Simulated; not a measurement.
Theory: DFT PBE, scalar-relativistic, plane waves, PAW. Settings: cutoff 420 eV, Γ-centred meshes spaced at most about 0.3 Å⁻¹, and about 0.25 Å⁻¹ or finer for metals (2π included), Gaussian smearing. Spin is collinear in cells that carry moments; the others ran without spin or lost their moments.

All energies are static (0 K, no zero-point motion).

Two forms of ZrCoF₆ were relaxed alike.

1. (parallel moments up to 2.6 μB)

```
Zr Co F
1.0
     0.00000    4.06527    4.06527
     4.06527    0.00000    4.06527
     4.06527    4.06527    0.00000
Zr Co F
1 1 6
Direct
  0.50000 0.50000 0.50000
  0.00000 0.00000 0.00000
  0.74903 0.25097 0.25097
  0.25097 0.74903 0.25097
  0.25097 0.74903 0.74903
  0.74903 0.25097 0.74903
  0.25097 0.25097 0.74903
  0.74903 0.74903 0.25097
```

2. (no moments)

```
Zr Co F
1.0
     0.00000    4.00244    4.00244
     4.00244    0.00000    4.00244
     4.00244    4.00244    0.00000
Zr Co F
1 1 6
Direct
  0.50000 0.50000 0.50000
  0.00000 0.00000 0.00000
  0.75289 0.24711 0.24711
  0.24711 0.75289 0.24711
  0.24711 0.75289 0.75289
  0.75289 0.24711 0.75289
  0.24711 0.24711 0.75289
  0.75289 0.75289 0.24711
```

Question: Which magnetic state is lower, and by how much?

Answer: Cell 1 is lower, by 145 meV/atom. The two are one arrangement of atoms in two magnetic states, so this is the energy between those states, with the strain that each brings. Cell 1 has space group Fm-3m (No. 225), 16.8 Å³/atom and no gap on its mesh; cell 2 has space group Fm-3m (No. 225), 16.0 Å³/atom and no gap. The lower one is the more open, so pressure narrows the difference. Origin: cell 1, reached from a cell as deposited in COD, among other starts; cell 2, invented. The lowest form computed is the arrangement of cell 1 in a distorted form (R-3), 23 meV/atom below it.

In such compounds of Co a zero gap at this level may well be an artefact, since no Hubbard U is applied. In Fm-3m at 16.0 Å³/atom an odd number of electrons in the primitive cell allows no gap without spin; a larger cell or a magnetic state could open one. Another magnetic order may lie lower.
